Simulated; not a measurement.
# SnS2: relaxation, part 3 of 4

Aim: relax the structure. Runs: cell and atoms relaxed (PAW); cell relaxed at 2 GPa (PAW); cell relaxed at 4 GPa (PAW); cell relaxed at 7 GPa (PAW); cell relaxed at 10 GPa (PAW); cell relaxed at 15 GPa (PAW).

DFT LDA. The steps go on from the part before.

### Step 7. Cell relaxed at 7 GPa, PAW

Contents of input.yaml:

```yaml
crystal:
  lattice:
    - [3.63222486585, 0.0, 0.0]
    - [-1.81611243293, 3.14559900608, 0.0]
    - [0.0, 0.0, 5.70148352875]
  atoms:
    - { symbol: Sn, position: [0.0, 0.0, 0.0] }
    - { symbol: S, position: [0.333333333333, 0.666666666667, 0.257306965257] }
    - { symbol: S, position: [0.666666666667, 0.333333333333, 0.742693034743] }
kpoints:
  mp_grid: { grid: [6, 6, 4] }
scf:
  occupations: { method: fixed }
hamiltonian:
  xc: lda
  pseudopotentials: { kind: paw }
relax:
  f_tol: 0.002
  max_steps: 80
  cell: { p_target: 7 }
output:
  forces: true
  stress: true
```

Command:

```bash
$ dft run input.yaml --threads 1 --pin off --max-ram 3072MiB --backend cpu --events-out ev --progress --plain --runs-dir out
```

The log of the run:

```text
Engine: dft
Pseudopotentials: kind: paw
Pseudopotential: Sn, paw, valence charge 14, recommended cutoff 420 eV (normal), Sn.paw
Pseudopotential: S, paw, valence charge 6, recommended cutoff 420 eV (normal), S.paw
Functional definition: SPW92
  exchange = slater_x
  correlation = pw_c
Crystal: 3 atoms, lattice volume = 65.142 Å³
Basis set: ecut = 420 eV, 1243 PW (Γ)
Bands: 17, of which v1, the nominal top of the filled ones, is band 13 counted from 1 (12 counted from 0)
Symmetry: 12 space group operations
Space group: P-3m1 (ITA 164), of the structure as read, at distance tolerance 4.0e-5 Å
k-points: 24 of 144
Non-local potential: Sn, projectors of the file, l = 0: 2, l = 1: 2, l = 2: 2, l = 3: 2
Non-local potential: S, projectors of the file, l = 0: 2, l = 1: 2, l = 2: 2
PAW form: soft (Blöchl's): semilocal exchange-correlation on the pseudo side does not see the compensation charge
PAW frozen core: Sn, regenerated for the run's functional, and the local potential with it (the file was generated under x = pbe(κ = 0.804, μ = 0.2195149727645171), c = pbe(β = 0.06672455060314922))
PAW frozen core: S, regenerated for the run's functional, and the local potential with it (the file was generated under x = pbe(κ = 0.804, μ = 0.2195149727645171), c = pbe(β = 0.06672455060314922))
PAW one-centre angular grid: Sn, 590 points (default); XC on 64 Gauss nodes
PAW one-centre angular grid: S, 110 points (default); XC on 64 Gauss nodes
Initial density: superposition of atomic densities (neutral atoms: chi_scale 0, normalization atom), corrected by the library's trained network
Initial wavefunctions: pseudopotential atomic-orbital guess
Functional: x = slater, c = lda
SCF iter   1: F=—  HF=-7619.806952 eV  |F-HF|=—  |Δ(HF+E_count)|=         —  Δρ=7.57e-3  dr2=3.78e-2  ethr=1.77e-3  ⟨swp⟩=5.0  Hψ=1918  notcnv=0  defer=43
preconditioner: auto → Resta (q_TF=auto, 2.341 Å⁻¹)  ε∞=3.2  [insulator: Δε(μ)=1.083 eV  Ē_g=15.982 eV  n_scr=22 (ndim 8)  ℏωp=23.5 eV  f_vac=0.014  ε∞_Penn≈3.2]
SCF iter   2: F=—  HF=-7619.795327 eV  |F-HF|=—  |Δ(HF+E_count)|=   1.16e-2  Δρ=3.46e-3  dr2=5.12e-3  ethr=1.45e-4  ⟨swp⟩=2.1  Hψ=665  notcnv=0  defer=45
SCF iter   3: F=—  HF=-7619.793760 eV  |F-HF|=—  |Δ(HF+E_count)|=   1.57e-3  Δρ=6.98e-4  dr2=2.53e-4  ethr=1.97e-5  ⟨swp⟩=2.0  Hψ=771  notcnv=0  defer=45
SCF iter   4: F=—  HF=-7619.793701 eV  |F-HF|=—  |Δ(HF+E_count)|=   5.95e-5  Δρ=2.03e-4  dr2=2.35e-5  ethr=9.73e-7  ⟨swp⟩=2.0  Hψ=650  notcnv=0  defer=45
SCF iter   5: F=—  HF=-7619.793701 eV  |F-HF|=—  |Δ(HF+E_count)|=   6.36e-7  Δρ=3.77e-5  dr2=1.18e-6  ethr=9.03e-8  ⟨swp⟩=2.4  Hψ=670  notcnv=0  defer=6
SCF iter   6: F=-7619.793701 eV  HF=-7619.793701 eV  |F-HF|=4.06e-8  |Δ(HF+E_count)|=   2.48e-7  Δρ=1.08e-5  dr2=8.07e-8  ethr=3.85e-10  ⟨swp⟩=5.1  Hψ=1628  notcnv=0
SCF 1 converged in 6 iterations: F = -7619.793701 eV  dr2 = 8.07e-8
relax step   1: F+E_penalty+E_count = -7619.79370143 eV  Δ(F+E_penalty+E_count) = +0.000e0 eV  max|allowed force component| = 5.386e-3 eV/Å  Δτ_max = 0.0000 Å  P = +0.024 GPa  Ω = 65.142 Å³  (6 SCF iters, dr2 threshold 1.00e-7 eV, accepted)
Crystal: 3 atoms, lattice volume = 57.145 Å³
Basis set: ecut = 420 eV, 1105 PW (Γ)
Initial density: handed on by an earlier stage of this run
Initial wavefunctions: those handed on with the density
iter 1 solved again at ethr=2.44e-4 eV; its pass at ethr=3.10e-3 eV (dr2=6.34e-2 eV) is discarded
SCF iter   1: F=—  HF=-7619.634655 eV  |F-HF|=—  |Δ(HF+E_count)|=         —  Δρ=8.17e-3  dr2=6.27e-2  ethr=2.44e-4  ⟨swp⟩=1.0  Hψ=2198  notcnv=0  defer=10
automatic band count: iteration 1 solves 16 bands in place of 17: the levels show a gap, and the empty bands left out lie too high to hold charge; the band table lists the bands solved (type scf.n_extra_bands for more)
preconditioner: auto → Resta (q_TF=auto, 2.393 Å⁻¹)  ε∞=3.5  [insulator: Δε(μ)=0.840 eV  Ē_g=15.866 eV  n_scr=22 (ndim 8)  ℏωp=25.0 eV  f_vac=0.000  ε∞_Penn≈3.5]
SCF iter   2: F=—  HF=-7619.617070 eV  |F-HF|=—  |Δ(HF+E_count)|=   1.76e-2  Δρ=3.96e-3  dr2=1.14e-2  ethr=2.41e-4  ⟨swp⟩=2.0  Hψ=527  notcnv=0  defer=21
SCF iter   3: F=—  HF=-7619.613195 eV  |F-HF|=—  |Δ(HF+E_count)|=   3.88e-3  Δρ=8.31e-4  dr2=5.39e-4  ethr=4.37e-5  ⟨swp⟩=2.0  Hψ=565  notcnv=0  defer=21
SCF iter   4: F=—  HF=-7619.613097 eV  |F-HF|=—  |Δ(HF+E_count)|=   9.80e-5  Δρ=2.34e-4  dr2=3.26e-5  ethr=2.07e-6  ⟨swp⟩=2.7  Hψ=664  notcnv=0  defer=21
SCF iter   5: F=—  HF=-7619.613099 eV  |F-HF|=—  |Δ(HF+E_count)|=   1.69e-6  Δρ=5.32e-5  dr2=1.49e-6  ethr=1.25e-7  ⟨swp⟩=2.6  Hψ=711  notcnv=0  defer=4
SCF iter   6: F=-7619.613099 eV  HF=-7619.613099 eV  |F-HF|=6.75e-9  |Δ(HF+E_count)|=   5.37e-7  Δρ=9.67e-6  dr2=5.38e-8  ethr=1.15e-9  ⟨swp⟩=5.0  Hψ=1411  notcnv=0
SCF 2 converged in 6 iterations: F = -7619.613099 eV  dr2 = 5.38e-8
relax step   2: F+E_penalty+E_count = -7619.61309908 eV  Δ(F+E_penalty+E_count) = +1.806e-1 eV  max|allowed force component| = 1.009e-1 eV/Å  Δτ_max = 0.1189 Å  P = +8.230 GPa  Ω = 57.145 Å³  energy of the carried Pulay correction = +2.640e-3 eV  (6 SCF iters, dr2 threshold 3.00e-7 eV, accepted)
Crystal: 3 atoms, lattice volume = 57.515 Å³
Basis set: ecut = 420 eV, 1103 PW (Γ)
iter 1 solved again at ethr=1.14e-5 eV; its pass at ethr=3.10e-3 eV (dr2=2.96e-3 eV) is discarded
SCF iter   1: F=—  HF=-7619.662352 eV  |F-HF|=—  |Δ(HF+E_count)|=         —  Δρ=2.11e-3  dr2=3.16e-3  ethr=1.14e-5  ⟨swp⟩=2.2  Hψ=2369  notcnv=0  defer=21
automatic band count: iteration 1 solves 16 bands in place of 17: the levels show a gap, and the empty bands left out lie too high to hold charge; the band table lists the bands solved (type scf.n_extra_bands for more)
preconditioner: auto → Resta (q_TF=auto, 2.390 Å⁻¹)  ε∞=3.5  [insulator: Δε(μ)=0.679 eV  Ē_g=15.769 eV  n_scr=22 (ndim 8)  ℏωp=25.0 eV  f_vac=0.001  ε∞_Penn≈3.5]
SCF iter   2: F=—  HF=-7619.661565 eV  |F-HF|=—  |Δ(HF+E_count)|=   7.87e-4  Δρ=1.07e-3  dr2=6.26e-4  ethr=1.14e-5  ⟨swp⟩=2.0  Hψ=527  notcnv=0  defer=21
SCF iter   3: F=—  HF=-7619.661370 eV  |F-HF|=—  |Δ(HF+E_count)|=   1.95e-4  Δρ=2.12e-4  dr2=2.94e-5  ethr=2.41e-6  ⟨swp⟩=2.2  Hψ=541  notcnv=0  defer=18
SCF iter   4: F=—  HF=-7619.661363 eV  |F-HF|=—  |Δ(HF+E_count)|=   7.16e-6  Δρ=5.26e-5  dr2=1.25e-6  ethr=1.13e-7  ⟨swp⟩=2.4  Hψ=598  notcnv=0  defer=7
SCF iter   5: F=-7619.661363 eV  HF=-7619.661363 eV  |F-HF|=3.03e-8  |Δ(HF+E_count)|=   7.35e-8  Δρ=1.25e-5  dr2=6.90e-8  ethr=1.15e-9  ⟨swp⟩=5.0  Hψ=1506  notcnv=0
SCF 3 converged in 5 iterations: F = -7619.661363 eV  dr2 = 6.90e-8
relax step   3: F+E_penalty+E_count = -7619.66136308 eV  Δ(F+E_penalty+E_count) = -4.826e-2 eV  max|allowed force component| = 3.758e-3 eV/Å  Δτ_max = 0.0040 Å  P = +7.261 GPa  Ω = 57.515 Å³  energy of the carried Pulay correction = +2.510e-3 eV  (5 SCF iters, dr2 threshold 3.00e-7 eV, accepted)
Crystal: 3 atoms, lattice volume = 56.836 Å³
iter 1 solved again at ethr=2.90e-6 eV; its pass at ethr=3.10e-3 eV (dr2=7.53e-4 eV) is discarded
SCF iter   1: F=—  HF=-7619.636409 eV  |F-HF|=—  |Δ(HF+E_count)|=         —  Δρ=1.37e-3  dr2=7.47e-4  ethr=2.90e-6  ⟨swp⟩=2.2  Hψ=2739  notcnv=0  defer=21
automatic band count: iteration 1 solves 16 bands in place of 17: the levels show a gap, and the empty bands left out lie too high to hold charge; the band table lists the bands solved (type scf.n_extra_bands for more)
preconditioner: auto → Resta (q_TF=auto, 2.395 Å⁻¹)  ε∞=3.5  [insulator: Δε(μ)=0.478 eV  Ē_g=15.797 eV  n_scr=20 (ndim 8)  ℏωp=25.1 eV  f_vac=0.000  ε∞_Penn≈3.5]
SCF iter   2: F=—  HF=-7619.636265 eV  |F-HF|=—  |Δ(HF+E_count)|=   1.44e-4  Δρ=7.35e-4  dr2=2.15e-4  ethr=2.87e-6  ⟨swp⟩=1.0  Hψ=384  notcnv=0  defer=18
SCF iter   3: F=—  HF=-7619.636225 eV  |F-HF|=—  |Δ(HF+E_count)|=   3.98e-5  Δρ=8.65e-5  dr2=3.98e-6  ethr=8.25e-7  ⟨swp⟩=2.2  Hψ=581  notcnv=0  defer=7
SCF iter   4: F=-7619.636225 eV  HF=-7619.636225 eV  |F-HF|=8.52e-9  |Δ(HF+E_count)|=   3.77e-7  Δρ=2.22e-5  dr2=2.54e-7  ethr=1.15e-9  ⟨swp⟩=5.3  Hψ=1562  notcnv=0
SCF 4 converged in 4 iterations: F = -7619.636225 eV  dr2 = 2.54e-7
relax step   4: F+E_penalty+E_count = -7619.63622533 eV  Δ(F+E_penalty+E_count) = +2.514e-2 eV  max|allowed force component| = 7.778e-2 eV/Å  Δτ_max = 0.0151 Å  P = +8.114 GPa  Ω = 56.836 Å³  energy of the carried Pulay correction = +2.749e-3 eV  (4 SCF iters, dr2 threshold 3.00e-7 eV, accepted)
Crystal: 3 atoms, lattice volume = 57.388 Å³
Basis set: ecut = 420 eV, 1127 PW (Γ)
iter 1 solved again at ethr=1.39e-6 eV; its pass at ethr=3.10e-3 eV (dr2=3.61e-4 eV) is discarded
SCF iter   1: F=—  HF=-7619.661983 eV  |F-HF|=—  |Δ(HF+E_count)|=         —  Δρ=6.29e-4  dr2=3.78e-4  ethr=1.39e-6  ⟨swp⟩=2.6  Hψ=2113  notcnv=0  defer=21
automatic band count: iteration 1 solves 16 bands in place of 17: the levels show a gap, and the empty bands left out lie too high to hold charge; the band table lists the bands solved (type scf.n_extra_bands for more)
preconditioner: auto → Resta (q_TF=auto, 2.391 Å⁻¹)  ε∞=3.5  [insulator: Δε(μ)=0.473 eV  Ē_g=15.741 eV  n_scr=20 (ndim 8)  ℏωp=25.0 eV  f_vac=0.001  ε∞_Penn≈3.5]
SCF iter   2: F=—  HF=-7619.661872 eV  |F-HF|=—  |Δ(HF+E_count)|=   1.11e-4  Δρ=2.78e-4  dr2=7.08e-5  ethr=1.39e-6  ⟨swp⟩=2.1  Hψ=490  notcnv=0  defer=20
SCF iter   3: F=—  HF=-7619.661850 eV  |F-HF|=—  |Δ(HF+E_count)|=   2.26e-5  Δρ=5.87e-5  dr2=2.07e-6  ethr=2.72e-7  ⟨swp⟩=2.0  Hψ=535  notcnv=0  defer=2
SCF iter   4: F=-7619.661850 eV  HF=-7619.661850 eV  |F-HF|=1.43e-7  |Δ(HF+E_count)|=   6.08e-8  Δρ=1.41e-5  dr2=1.75e-7  ethr=1.15e-9  ⟨swp⟩=5.0  Hψ=1568  notcnv=0
SCF 5 converged in 4 iterations: F = -7619.661850 eV  dr2 = 1.75e-7
relax step   5: F+E_penalty+E_count = -7619.66184964 eV  Δ(F+E_penalty+E_count) = -2.562e-2 eV  max|allowed force component| = 4.966e-3 eV/Å  Δτ_max = 0.0006 Å  P = +6.910 GPa  Ω = 57.388 Å³  energy of the carried Pulay correction = +2.554e-3 eV  (4 SCF iters, dr2 threshold 3.00e-7 eV, accepted)
Crystal: 3 atoms, lattice volume = 57.320 Å³
iter 1 solved again at ethr=2.42e-8 eV; its pass at ethr=3.10e-3 eV (dr2=6.29e-6 eV) is discarded
SCF iter   1: F=—  HF=-7619.658927 eV  |F-HF|=—  |Δ(HF+E_count)|=         —  Δρ=7.91e-5  dr2=5.69e-6  ethr=2.42e-8  ⟨swp⟩=2.0  Hψ=2042  notcnv=0  defer=5
automatic band count: iteration 1 solves 16 bands in place of 17: the levels show a gap, and the empty bands left out lie too high to hold charge; the band table lists the bands solved (type scf.n_extra_bands for more)
preconditioner: auto → Resta (q_TF=auto, 2.391 Å⁻¹)  ε∞=3.5  [insulator: Δε(μ)=0.467 eV  Ē_g=15.748 eV  n_scr=20 (ndim 8)  ℏωp=25.0 eV  f_vac=0.001  ε∞_Penn≈3.5]
SCF iter   2: F=—  HF=-7619.658926 eV  |F-HF|=—  |Δ(HF+E_count)|=   1.65e-6  Δρ=3.94e-5  dr2=9.97e-7  ethr=2.19e-8  ⟨swp⟩=2.2  Hψ=535  notcnv=0  defer=4
SCF iter   3: F=—  HF=-7619.658925 eV  |F-HF|=—  |Δ(HF+E_count)|=   3.36e-7  Δρ=9.27e-6  dr2=6.12e-8  ethr=3.84e-9  ⟨swp⟩=2.0  Hψ=512  notcnv=0  defer=4
SCF iter   4: F=-7619.658925 eV  HF=-7619.658925 eV  |F-HF|=3.64e-11  |Δ(HF+E_count)|=   1.37e-8  Δρ=2.25e-6  dr2=2.44e-9  ethr=1.03e-10  ⟨swp⟩=5.0  Hψ=1412  notcnv=0
SCF 6 converged in 4 iterations: F = -7619.658925 eV  dr2 = 2.44e-9
relax step   6: F+E_penalty+E_count = -7619.65892545 eV  Δ(F+E_penalty+E_count) = +2.924e-3 eV  max|allowed force component| = 3.734e-4 eV/Å  Δτ_max = 0.0014 Å  P = +6.998 GPa  Ω = 57.320 Å³  energy of the carried Pulay correction = +2.578e-3 eV  (4 SCF iters, dr2 threshold 2.68e-8 eV, accepted)
Initial wavefunctions: pseudopotential atomic-orbital guess (no wavefunctions were taken with the density)
iter 1 solved again at ethr=6.09e-7 eV; its pass at ethr=3.10e-3 eV (dr2=1.58e-4 eV) is discarded
SCF iter   1: F=—  HF=-7619.656912 eV  |F-HF|=—  |Δ(HF+E_count)|=         —  Δρ=1.30e-4  dr2=1.05e-6  ethr=6.09e-7  ⟨swp⟩=2.3  Hψ=2880  notcnv=0  defer=44
preconditioner: auto → Resta (q_TF=auto, 2.391 Å⁻¹)  ε∞=3.4  [insulator: Δε(μ)=0.467 eV  Ē_g=16.235 eV  n_scr=20 (ndim 8)  ℏωp=25.0 eV  f_vac=0.001  ε∞_Penn≈3.4]
SCF iter   2: F=—  HF=-7619.656913 eV  |F-HF|=—  |Δ(HF+E_count)|=   1.40e-6  Δρ=6.69e-5  dr2=3.06e-7  ethr=4.03e-9  ⟨swp⟩=2.0  Hψ=712  notcnv=0  defer=40
SCF iter   3: F=—  HF=-7619.656914 eV  |F-HF|=—  |Δ(HF+E_count)|=   4.18e-7  Δρ=7.79e-6  dr2=1.26e-8  ethr=1.18e-9  ⟨swp⟩=2.0  Hψ=580  notcnv=0  defer=40
SCF iter   4: F=—  HF=-7619.656914 eV  |F-HF|=—  |Δ(HF+E_count)|=  3.53e-10  Δρ=8.53e-7  dr2=2.19e-10  ethr=4.83e-11  ⟨swp⟩=2.1  Hψ=533  notcnv=0  defer=40
SCF iter   5: F=-7619.656914 eV  HF=-7619.656914 eV  |F-HF|=3.64e-12  |Δ(HF+E_count)|=  7.19e-11  Δρ=1.76e-7  dr2=1.02e-11  ethr=1.00e-12  ⟨swp⟩=6.2  Hψ=1935  notcnv=0
SCF 7 converged in 5 iterations: F = -7619.656914 eV  dr2 = 1.02e-11
relax step   7: F+E_penalty+E_count = -7619.65691375 eV  Δ(F+E_penalty+E_count) = +2.012e-3 eV  max|allowed force component| = 1.258e-3 eV/Å  Δτ_max = 0.0000 Å  P = +6.991 GPa  Ω = 57.320 Å³  stress off target by 2.21e-2 GPa  SCF on the basis re-selected at this cell (its energy is not comparable with the rows above)  (5 SCF iters)
basis re-selected at this cell: Δ(F+E_penalty+E_count) = +2.012e-3 eV, ΔP = -0.007 GPa vs the last step (what re-selecting the basis moved, of the pressure what is left beyond the Pulay correction that the steps carried, after the strain that the cell walked since its last selection, with what the two solves' SCF thresholds leave and, on support functions, any second-order correction that the steps lacked; it is no measure of the basis error at this ecutwfc). The dense FFT grid was sized anew with the basis: this SCF ran on 24×24×36 points, the steps before it on 25×25×40, so part of this shift can come from that change (see relax.cell in the input reference). This SCF's stress stands 2.21e-2 GPa from its target on what of the cell is left free (relax.cell.stress_tol is 5.00e-2 GPa) and its largest allowed force component is 1.26e-3 eV/Å (relax.f_tol is 2.00e-3 eV/Å): within both
SCF converged after 5 iterations
Free energy (F): -7619.656914 eV
Harris-Foulkes:  -7619.656914 eV  (|F-HF|=3.64e-12)
Internal energy: -7619.656914 eV  (E = F + TS)
E sigma→0 (E₀):  -7619.656914 eV
Fermi energy:    9.493893 eV
--- Per-component energies (eV) ---
  E_band       = -64.868563
  E_kinetic    = 407.288962
  E_local      = -1240.299095  (includes V_loc(G=0)·N_el)
  E_nonlocal   = 33.763931
  E_hartree    = 692.479698
  E_xc         = -572.048399
  E_vxc        = -275.246542  (∫ρ·V_xc dr)
  E_paw        = -5138.469165  (= ΣΔE_a)
  E_vpaw       = -375.335220  (= ΣTr[D̂ρ^β])
  E_aug_tail   = 0.000002  (compensation charges beyond the density's cutoff)
  E_ewald      = -1803.104141
  E_core_change = 0.731293  (= ΣΔE_core)
  E_smearing   = -0.000000  (= −TS)
  E_closure    = 0.000000  (closes the sum)
  Σ components = -7619.656914   (vs F -7619.656914, Δ=0.00e0)
--- Forces (eV/Å), atoms counted from 1 ---
  atom   1  Sn    -0.00000000     0.00000000     0.00000000
  atom   2  S      0.00000000    -0.00000000     0.00125833
  atom   3  S     -0.00000000     0.00000000    -0.00125833
  max |Σ_I F_I| component: 1.85e-17 eV/Å
--- Stress (GPa, compression-positive) ---
        6.998224      -0.000000       0.000000
       -0.000000       6.998224      -0.000000
        0.000000      -0.000000       6.977875
  P = ⅓ Tr σ = 6.9914 GPa (69.914 kbar)
--- Relaxed structure (6 steps of the walk, 6 accepted, 1 SCFs on fresh bases) ---
  F+E_penalty+E_count = -7619.65691375 eV   max|allowed force component| = 1.258e-3 eV/Å   (the final SCF, on the basis selected at the relaxed cell)
  cell:  # Å, volume = 57.3200 Å³
    - [3.5715420108395484, 2.838434298334581e-12, 1.2413317946061496e-17]
    - [-1.7857710054222327, 3.0930461120689867, -1.1393031179017132e-29]
    - [1.948511736485025e-17, 1.124973775578774e-17, 5.188765297560942]
  atoms:
    - { symbol: Sn, position: [-2.6681871169362397e-34, -3.933462841338226e-34, 1.9016141448420638e-20] }
    - { symbol: S, position: [0.3333333333333334, 0.6666666666666667, 0.2816309564150879] }
    - { symbol: S, position: [0.6666666666666667, 0.3333333333333334, 0.7183690435849119] }
```

Run time: 6.5 s. Hardware: 1 thread of Arm Neoverse V2, shared host; peak memory 0.31 GiB.

Relaxation path:

| step | energy from step 1 (eV/cell) | largest force component (eV/Å) | pressure (GPa) | volume (Å³) |
| --- | --- | --- | --- | --- |
| 1 | 0.0000 | 0.0054 | 0.02 | 65.14 |
| 2 | 0.1806 | 0.1009 | 8.23 | 57.14 |
| 3 | 0.1323 | 0.0038 | 7.26 | 57.51 |
| 4 | 0.1575 | 0.0778 | 8.11 | 56.84 |
| 5 | 0.1319 | 0.0050 | 6.91 | 57.39 |
| 6 | 0.1348 | 0.0004 | 7.00 | 57.32 |
| 7 | 0.1368 | 0.0013 | 6.99 | 57.32 |

Step 1 is the start. Step 7 repeats the geometry before on a plane-wave basis chosen anew for that cell, so the energy can jump there without any move; the table keeps such jumps.

| input's cell | before | after | change |
| --- | --- | --- | --- |
| a (Å) | 3.632 | 3.572 | -1.7 % |
| b (Å) | 3.632 | 3.572 | -1.7 % |
| c (Å) | 5.701 | 5.189 | -9.0 % |
| volume (Å³/atom) | 21.71 | 19.11 | -12.0 % |

The largest move, 0.13 Å, apart from the change of the cell, is shared by several atoms, S3 among them.

### Step 8. Cell relaxed at 10 GPa, PAW

input.yaml, as its differences from that of step 7:

```diff
@@ -19,3 +19,3 @@
   max_steps: 80
-  cell: { p_target: 7 }
+  cell: { p_target: 10 }
 output:
@@ -23 +23,5 @@
   stress: true
+  write_density: true
+  write_potential: true
+  elf: true
+  volumetric_format: npy
```

Command:

```bash
$ dft run input.yaml --threads 1 --pin off --max-ram 3072MiB --backend cpu --events-out ev --progress --plain --runs-dir out
```

The log of the run (excerpt; [...] marks lines left out):

```text
[...]
[... 4 set-up lines as earlier in the session ...]
[...]
Crystal: 3 atoms, lattice volume = 65.142 Å³
Basis set: ecut = 420 eV, 1243 PW (Γ)
Bands: 17, of which v1, the nominal top of the filled ones, is band 13 counted from 1 (12 counted from 0)
[...]
relax step   4: F+E_penalty+E_count = -7619.56743164 eV  Δ(F+E_penalty+E_count) = -4.974e-2 eV  max|allowed force component| = 1.060e-1 eV/Å  Δτ_max = 0.0117 Å  P = +9.560 GPa  Ω = 55.578 Å³  energy of the carried Pulay correction = +3.198e-3 eV  (5 SCF iters, dr2 threshold 3.00e-7 eV, accepted)
[...]
SCF iter   3: F=—  HF=-7619.564770 eV  |F-HF|=—  |Δ(HF+E_count)|=   1.71e-5  Δρ=5.34e-5  dr2=2.40e-6  ethr=1.90e-7  ⟨swp⟩=2.7  Hψ=599  notcnv=0  defer=45
```

[end of part 3 of 4]
